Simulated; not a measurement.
Sb: the effect of functional

The system is Sb.

```xyz
1
Lattice="0.0000 2.3869 2.3869 2.3869 0.0000 2.3869 2.3869 2.3869 0.0000" Properties=species:S:1:pos:R:3 pbc="T T T"
Sb    0.0000    0.0000    0.0000
```

This isn't the form of Sb at room conditions, which is rhombohedral.

The cell isn't the ideal one: volume scaled by 1.02.

Alike in all runs:

- Program: an electronic-structure code
- Task: single point
- Potentials or basis: all-electron LAPW, scalar-relativistic
- Cutoff: 153 eV (chosen from the basis error)
- Basis error allowed: 0.001 eV/atom
- k mesh: 10 × 10 × 10
- Occupations: fermi-dirac, width 0.05 eV
- Spin: no spin polarisation

```tsv
functional	pressure (GPa)
LDA	-3.4
PBEsol	?
r2SCAN	-0.1
```

Task: What does the run with functional PBEsol give?

Result: Pressure -2.3 GPa.

Timing: 3 timed runs behind this needed 3 to 4.9 s of wall time each, on one thread of Arm Neoverse V1. The hosts were shared, and the program was a development build.
